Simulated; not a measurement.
## What a change of settings does: ZrRu

First run: DFT, PBE, norm-conserving pseudopotentials, the program's default files, scalar-relativistic.

Command: `dft run input.yaml --threads 1 --pin off --max-ram 2048MiB --backend cpu --events-out ev --progress --plain --runs-dir out` It took 6.5 s on 1 thread of Intel(R) Xeon(R) Platinum 8488C (Sapphire Rapids) (shared host), peak memory 0.38 GiB.

```yaml
crystal:
  lattice:
    - [3.253, 0.0, 0.0]
    - [0.0, 3.253, 0.0]
    - [0.0, 0.0, 3.253]
  atoms:
    - { symbol: Zr, position: [0.5, 0.5, 0.5] }
    - { symbol: Ru, position: [0.0, 0.0, 0.0] }
kpoints:
  mp_grid: { grid: [11, 11, 11] }
scf:
  occupations: { method: fermi_dirac, width: 0.05 }
hamiltonian:
  xc: pbe
  pseudopotentials: { kind: nc }
output:
  forces: true
  stress: true
  eigenvalues: true
  populations: true
```

The base volume is that of a database entry, so it needn't be at zero pressure; the structure needn't be the stable phase, at rest or compressed.

This run: the series' base cell.

It converges in 10 SCF iterations at a pressure of 2.91 GPa, cutoff 1143 eV.

A second run of a changed input logged this at its end:

```
Error: inconsistent input (scf.n_extra_bands, scf.occupations.method): n_bands = 14 leaves no empty band above the 14 bands per channel that the deck's 28 electrons occupy, and the occupations search for the Fermi level (a smearing at a finite width, or tetrahedra): a level found among occupied bands alone can fill a metal as an insulator; raise scf.n_extra_bands until at least 15 bands are solved (omitted, it auto-derives to 20) (see scf.n_extra_bands in the input reference)
```

Task: What was wrong with the input?

Result: The fault: too few bands, by this change (others could give a like log):
```diff
 scf:
-  occupations: { method: fermi_dirac, width: 0.05 }
+  occupations: { method: fermi_dirac, width: 0.3 }
+  n_extra_bands: 0
+  max_iter: 80
 hamiltonian:
```
